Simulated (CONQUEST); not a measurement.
# LiH (Fm-3m) in CONQUEST: a series of runs, part 2 of 2

CONQUEST 1.3.

## (3) Relaxation of cell and atoms, WC, target pressure 5 GPa, at which the enthalpy is minimised

Input file Conquest_input:

```
IO.Title LiH
IO.Coordinates coords.dat
IO.FractionalAtomicCoords T
IO.Iprint 2
IO.Iprint_init 1
General.NumberOfSpecies 2
General.PseudopotentialType hamann
General.FunctionalType 104
General.DifferentFunctional T
AtomMove.TypeOfRun cg
Grid.GridCutoff 80
DM.SolutionMethod diagon
Diag.MPMesh T
Diag.GammaCentred T
Diag.MPMeshX 5
Diag.MPMeshY 5
Diag.MPMeshZ 4
Diag.kT 0.00099223
minE.SCTolerance 1e-6
SC.MaxIters 100
IO.AtomChargeOutput T
AtomMove.NumSteps 25
AtomMove.WriteExtXYZ T
AtomMove.OutputFreq 1
AtomMove.WriteXSF F
AtomMove.MaxForceTol 1e-3
AtomMove.OptCell T
AtomMove.OptCellMethod 1
AtomMove.StressTolerance 0.2
AtomMove.CGLineMin safe
AtomMove.TargetPressure 5
%block ChemicalSpeciesLabel
1 6.940 Li
2 1.010 H
%endblock
```

Input file coords.dat:

```
    5.4431661335     0.0000000000     0.0000000000
    0.0000000000     5.4431661335     0.0000000000
    0.0000000000     0.0000000000     7.6977993687
4
  0.0000000000   0.0000000000   0.0000000000 1 T T T
  0.5000000000   0.5000000000   0.5000000000 1 T T T
  0.0000000000   0.0000000000   0.5000000000 2 T T T
  0.5000000000   0.5000000000   0.0000000000 2 T T T
```

Potentials or basis: PseudoDojo NC PBEsol, SZP, grid cutoff 80 Ha.

On the command line:

```
$ Conquest
```

Results (log left out):

| Quantity | Value |
| --- | --- |
| Free energy | -423.1105 eV |
| Relaxed volume | 7.25 Å³/atom |
| Relaxed cell | a = 2.735 Å, b = 2.735 Å, c = 3.874 Å, α = 90.00°, β = 90.00°, γ = 90.00° |
| Space group after relaxing (to 0.05 Å) | Fm-3m (No. 225) |
| Energy change on relaxing (the enthalpy is what falls) | +9.9 meV/atom |
| Ionic steps | 4 |
| Pressure after relaxing | 5.0 GPa |
| Band gap on the k mesh | 2.69 eV |
| Mulliken charges | Li +0.46; H -0.46 e |

The path:
```
step  energy change (eV)  largest force (eV/Å)  volume (Å³)
   1              0.0000                0.0000        33.80
   2              0.0375                0.0000        29.11
   3              0.0385                0.0000        29.02
   4              0.0396                0.0000        28.99
```

Final structure:
```xyz
4
Lattice="2.7354 0.0000 0.0000 0.0000 2.7354 0.0000 0.0000 0.0000 3.8739" Properties=species:S:1:pos:R:3 pbc="T T T"
Li    0.0000    0.0000    0.0000
Li    1.3677    1.3677    1.9369
H     0.0000    0.0000    1.9369
H     1.3677    1.3677    0.0000
```

Caveat: the k mesh is coarse (spacing up to 0.44 Å⁻¹), so the values aren't converged; the potentials were made for another functional, which shifts forces and pressure; the atomic basis is small; Mulliken charges move with the basis; only the three edges of the box relax, at fixed fractional positions; an odd mesh through Γ misses points on the zone boundary, where band edges often lie; the basis of atomic orbitals isn't converged, which shifts pressures, moduli and gaps.

## (4) Relaxation of cell and atoms, PBE+D2, target pressure 5 GPa, at which the enthalpy is minimised (edges of the box strained at random at fixed volume)

Conquest_input: that of step 3 with these lines changed.

```diff
@@ -7,4 +7,4 @@
 General.PseudopotentialType hamann
-General.FunctionalType 104
-General.DifferentFunctional T
+General.DistanceUnits A
+General.DFT_D2 T
 AtomMove.TypeOfRun cg
@@ -17,3 +17,3 @@
 Diag.MPMeshZ 4
-Diag.kT 0.00099223
+Diag.kT 0.00367493
 minE.SCTolerance 1e-6
@@ -27,3 +27,3 @@
 AtomMove.OptCell T
-AtomMove.OptCellMethod 1
+AtomMove.OptCellMethod 3
 AtomMove.StressTolerance 0.2
```

Input file coords.dat:

```
    2.8935250000     0.0000000000     0.0000000000
    0.0000000000     2.8941810000     0.0000000000
    0.0000000000     0.0000000000     4.0357130000
4
  0.0000000000   0.0000000000   0.0000000000 1 T T T
  0.5000000000   0.5000000000   0.5000000000 1 T T T
  0.0000000000   0.0000000000   0.5000000000 2 T T T
  0.5000000000   0.5000000000   0.0000000000 2 T T T
```

Potentials or basis: PseudoDojo NC PBE, DZP, grid cutoff 80 Ha.

On the command line:

```
$ Conquest
```

Results (log left out):

```yaml
Free_energy: -426.3261 eV
Relaxed_volume: 6.61 Å³/atom
Relaxed_cell: a = 2.654 Å, b = 2.654 Å, c = 3.750 Å, α = 90.00°, β = 90.00°, γ = 90.00°
Space_group_after_relaxing_to_0.05_Å: Fm-3m (No. 225)
Energy_change_on_relaxing_the_enthalpy_is_what_falls: -40.4 meV/atom
Ionic_steps: 5
Pressure_after_relaxing: 5.0 GPa
Band_gap_on_the_k_mesh: 2.82 eV
Mulliken_charges: Li +0.33; H -0.33 e
```

The path:
```tsv
step	energy change (eV)	largest force (eV/Å)	volume (Å³)
1	0.0000	0.0000	33.80
2	-0.1615	0.0000	26.43
3	-0.1618	0.0000	26.43
4	-0.1616	0.2452	26.42
5	-0.1616	0.0000	26.42
```

Final structure:
```
CELL_PARAMETERS angstrom
2.65422 0.00000 0.00000
0.00000 2.65421 0.00000
0.00000 0.00000 3.75031
ATOMIC_POSITIONS crystal
Li 0.00000 0.00000 0.00000
Li 0.50000 0.50000 0.50000
H 0.00000 0.00000 0.50000
H 0.50000 0.50000 0.00000
```

Caveat: the k mesh is coarse (spacing up to 0.43 Å⁻¹), so the values aren't converged; the log labels positions in bohr as Å; Mulliken charges move with the basis; only the three edges of the box relax, its angles stay right; the DZP basis gives volumes some 2 % larger than converged bases do, and moduli off by several per cent; an odd mesh through Γ misses points on the zone boundary, where band edges often lie; the basis of atomic orbitals isn't converged, which shifts pressures, moduli and gaps.

## (5) Single point, LDA (volume scaled by 0.8)

Input file Conquest_input:

```
IO.Title LiH
IO.Coordinates coords.dat
IO.FractionalAtomicCoords F
IO.Iprint 2
IO.Iprint_init 1
General.NumberOfSpecies 2
General.PseudopotentialType hamann
AtomMove.TypeOfRun static
AtomMove.FullStress T
Grid.GridCutoff 100
DM.SolutionMethod diagon
Diag.MPMesh T
Diag.GammaCentred T
Diag.MPMeshX 6
Diag.MPMeshY 6
Diag.MPMeshZ 5
Diag.kT 0.00183747
minE.SCTolerance 1e-6
SC.MaxIters 100
IO.AtomChargeOutput T
IO.DumpChargeDensity T
IO.DumpTotPot T
%block ChemicalSpeciesLabel
1 6.940 Li
2 1.010 H
%endblock
```

Input file coords.dat:

```
    5.0529878289     0.0000000000     0.0000000000
    0.0000000000     5.0529878289     0.0000000000
    0.0000000000     0.0000000000     7.1460039191
4
  0.0000000000   0.0000000000   0.0000000000 1 T T T
  2.5264939144   2.5264939144   3.5730019595 1 T T T
  0.0000000000   0.0000000000   3.5730019595 2 T T T
  2.5264939144   2.5264939144   0.0000000000 2 T T T
```

Potentials or basis: PseudoDojo NC LDA, SZ, grid cutoff 100 Ha.

On the command line:

```
$ Conquest
```

The log of the run:

```text
Simulation cell dimensions:     5.0530 a0 x     5.0530 a0 x     7.1460 a0

      Atomic coordinates (a0)
         Atom         X         Y         Z  Species
            1    0.0000    0.0000    0.0000        1
            2    2.5265    2.5265    3.5730        1
            3    0.0000    0.0000    3.5730        2
            4    2.5265    2.5265    0.0000        2

         Monkhorst-Pack mesh:   6 x   6 x   5 gamma-centred
        This calculation includes non-local pseudopotentials,
         with a maximum core radius of     10.20098956

    Job title: LiH
    Job to be run: static calculation

[... 5 lines left out ...]
      Using Fermi-Dirac smearing

    Integration grid size:     24 x   24 x   36

    Integration grid spacing:  0.211 a0 x 0.211 a0 x 0.199 a0

    Number of species:  2
[... 55 lines left out ...]
          Harris-Foulkes Energy            :       -15.371232373161511 Ha
          (TS=0 as O(N) or entropic contribution is negligible)
          DFT Total Energy                 :       -15.371232373116612 Ha
          Total number of electrons        :         7.999974894897902
    PulayMixSC: Pulay iteration     6 residual:              0.60705E-06
    PulayMixSC: Reached SCF tolerance of  0.60705E-06 after      6 iterations
      | Number of electrons      =         7.999975
      |* band energy as 2Tr[K.H] =       -10.145272366626939 Ha
      |  screened ion-ion energy =        -6.526528741326909 Ha
      |  Ha correction           =         0.055253616282568 Ha
      |  XC correction           =         1.245319829198397 Ha
      |* Harris-Foulkes energy   =       -15.371232373161511 Ha
      |* DFT total energy        =       -15.371232373116612 Ha
      |  estimated accuracy      =        -0.000000000044899 Ha

    force: Forces on atoms (Ha/a0)
    force:  Atom   X              Y              Z
    force:     1  -0.0000000000  -0.0000000000  -0.0000000000
    force:     2  -0.0000000003  -0.0000000003  -0.0000000005
    force:     3  -0.0000000000  -0.0000000000  -0.0000000000
    force:     4  -0.0000000000  -0.0000000000  -0.0000000000

    force: Maximum force :        0.00000000(Ha/a0) on atom         2 in z direction
    force: Force Residual:        0.00000000 Ha/a0
    force: Total stress:        -14.07303542     0.00000001    -0.00000000 GPa
                            -0.00000001   -14.07303542    -0.00000000
                            -0.00000000     0.00000000   -14.16466768
    force: Average pressure:     14.10357951 GPa

    force: Finished force
    get_E_and_F: Change in energy during last step of electronic optimisation:  0.15483E-09

    BIBLIOGRAPHY: Please consider citing the following references in the conquest.bib file

    CONQUEST:         Bowler2002pt, Miyazaki2004, Nakata2020
    Basis:            Bowler2019
    DM:               Bowler:2006xr
    Pseudopotentials: Hamann2013, Bowler2019
    XC references from LibXC:
      P. A. M. Dirac.,  Math. Proc. Cambridge Philos. Soc. 26, 376 (1930)
```

Results:

| Quantity | Value |
| --- | --- |
| Free energy | -418.2725 eV |
| Pressure | 14.1 GPa |
| Band gap on the k mesh | 4.97 eV |
| Mulliken charges | Li +0.67; H -0.67 e |

Caveat: the atomic basis is small; Mulliken charges move with the basis; an odd mesh through Γ misses points on the zone boundary, where band edges often lie; the basis of atomic orbitals isn't converged, which shifts pressures, moduli and gaps; the run breaks the cell's symmetry a little.

## (6) For comparison

An earlier run on the cell as given: functional PBE; potentials or basis PseudoDojo NC PBE, DZP, grid cutoff 120 Ha; k mesh 9 × 9 × 7; occupations fermi-dirac, width 0.05 eV; no spin polarisation.

- Pressure: -1.2 GPa
- Band gap on the k mesh: 3.03 eV
- Mulliken charges: Li +0.37; H -0.37 e

## (7) Summary

```tsv
task	level	potentials or basis	cell	k mesh	smearing	max steps of the ions	cell optimisation	mesh quality	gap on the mesh (eV)	pressure (GPa)
relaxation of cell and atoms	BLYP	PseudoDojo NC PBE, DZP, grid cutoff 120 Ha	relaxed from: atoms moved at random, drawn with an rms of 0.02 Å	6 × 6 × 4	methfessel-paxton of order 1 0.05 eV	25	edges and atoms together	not flagged	3.45	0.0
relaxation of cell and atoms	PBE+D2	PseudoDojo NC PBE, DZP, grid cutoff 80 Ha	relaxed to 5 GPa from: edges of the box strained at random at fixed volume	5 × 5 × 4	fermi-dirac 0.1 eV	25	edges and atoms together	coarse	2.82	5.0
single point	LDA	PseudoDojo NC LDA, SZ, grid cutoff 100 Ha	volume scaled by 0.8	6 × 6 × 5	fermi-dirac 0.05 eV	-	-	not flagged	4.97	14.1
single point	PBE	PseudoDojo NC PBE, DZP, grid cutoff 120 Ha	as given	9 × 9 × 7	fermi-dirac 0.05 eV	-	-	not flagged	3.03	-1.2
```

Alike in all rows: no spin polarisation.

Caveats: some runs use coarse meshes; the basis of atomic orbitals isn't converged, which shifts pressures, moduli and gaps; an odd mesh through Γ misses points on the zone boundary, where band edges often lie (some runs); only the three edges of the box relax, its angles stay right (some runs); the DZP basis gives volumes some 2 % larger than converged bases do, and moduli off by several per cent (some runs); the potentials were made for another functional, which shifts forces and pressure (some runs); the atomic basis is small (some runs); the run breaks the cell's symmetry a little (some runs).

Total energies depend on the potentials used, so only differences within one code and one set of settings carry meaning.
